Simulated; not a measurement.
# YbCuAs2 (P4/nmm): equation of state

The task here is to estimate one member of a computed series from the others.

Computed with an electronic-structure code (DFT PBE+U (U_eff = 6 eV on Yb 4f), scalar-relativistic, plane waves, PAW, unless a step's input says otherwise).

These runs use a low cutoff (300 eV) and a coarse mesh on purpose, to show what cheap settings give: their numbers aren't properties of the material.

### The system as given

It takes space group P4/nmm (No. 129, tetragonal). The conventional cell has a = 3.932 Å, b = 3.932 Å, c = 10.181 Å, α = 90.00°, β = 90.00°, γ = 90.00°. Yb (site symmetry 4mm) has 8 As at 3.01 to 3.12 Å and 4 Cu at 3.31 Å as nearest neighbours. Cu (site symmetry -4m2) has 4 As at 2.47 Å and 4 Cu at 2.78 Å as nearest neighbours. Around As (site symmetry -4m2) lie 4 As at 2.78 Å and 4 Yb at 3.12 Å. As (site symmetry 4mm) is surrounded by 4 Cu at 2.47 Å and 4 Yb at 3.01 Å.

As a file:

```xyz
8
Lattice="3.9317 0.0000 0.0000 0.0000 3.9317 0.0000 0.0000 0.0000 10.1806" Properties=species:S:1:pos:R:3 pbc="T T T"
Yb    1.9658    0.0000    2.4275
Yb    0.0000    1.9658    7.7530
Cu    0.0000    0.0000    5.0903
Cu    1.9658    1.9658    5.0903
As    0.0000    0.0000    0.0000
As    1.9658    1.9658    0.0000
As    0.0000    1.9658    3.5913
As    1.9658    0.0000    6.5892
```

An earlier run at PBE+U (U_eff = 6 eV on Yb 4f) left this cell at 19.671 Å³/atom and 0.03 GPa (4×4×2 mesh).

Volume factors to run: 0.980, 1.020, 0.960, 1.040.

The first run:

The input, input.yaml:

```yaml
crystal:
  lattice:
    - [3.9052755619, 0.0, 0.0]
    - [0.0, 3.9052755619, 0.0]
    - [0.0, 0.0, 10.1122425899]
  atoms:
    - { symbol: Yb, position: [0.5, 0.0, 0.2384470429] }
    - { symbol: Yb, position: [0.0, 0.5, 0.7615529571] }
    - { symbol: Cu, position: [0.0, 0.0, 0.5] }
    - { symbol: Cu, position: [0.5, 0.5, 0.5] }
    - { symbol: As, position: [0.0, 0.0, 0.0] }
    - { symbol: As, position: [0.5, 0.5, 0.0] }
    - { symbol: As, position: [0.0, 0.5, 0.3527640372] }
    - { symbol: As, position: [0.5, 0.0, 0.6472359628] }
basis:
  ecutwfc: 300
  ecutrho_ratio: 4
kpoints:
  mp_grid: { grid: [4, 4, 2] }
hamiltonian:
  xc: pbe
  hubbard: { sites: [{ species: Yb, l: f, u_eff: 6.0 }] }
scf:
  occupations: { method: gaussian, width: 0.05 }
output:
  forces: true
  stress: true
  eigenvalues: true
  populations: true
relax:
  f_tol: 0.01
  max_steps: 40
  cell: { stress_tol: 0.1, fix: [volume] }
```

Started as:

```console
> dft run input.yaml --threads 2 --pin off --max-ram 5120MiB --backend cpu --events-out ev --progress --plain --runs-dir out
```

Steps of the session up to this table: Scaling the volume by 0.980; Volume × 1.020; Scaling the volume by 0.960; At 1.040 of the relaxed volume.

One of the session's tables, all rows but one given; the rest of the session is left out.

It belongs to the step «Energy and pressure against volume». 

| volume (Å³/atom) | energy (meV/atom) | pressure (GPa) |
| --- | --- | --- |
| 18.885 | 6.87 | 2.46 |
| 19.278 | 2.26 | 1.13 |
| 19.671 | 0.00 | 0.03 |
| 20.065 | ? | ? |
| 20.458 | 4.40 | -2.13 |

**Question.** Estimate the row for volume (Å³/atom) = 20.065.

Worked estimate for «energy (meV/atom)». A straight line through the neighbours (19.671, 0.00) and (20.458, 4.40) gives 0.00 + (4.40 − 0.00) × (20.065 − 19.671) / (20.458 − 19.671) = 2.20; a parabola fitted to 3 rows on both sides gives 0.71.

The run gave: energy (meV/atom): 1.20; pressure (GPa): -1.11. In «energy (meV/atom)» the line misses by +1.00 and the parabola by -0.49.

To keep in mind: Warnings in the runs' records: cutoff below recommended, filled band counts differ across k points.

Time and hardware: 5 of the runs behind this (inputs of 8 atoms) took 25 to 39 s of wall time each (median 28 s), on 2 threads of Intel Xeon 6975P-C (Granite Rapids). The hosts were shared, so the times are rough. The program was a development build.
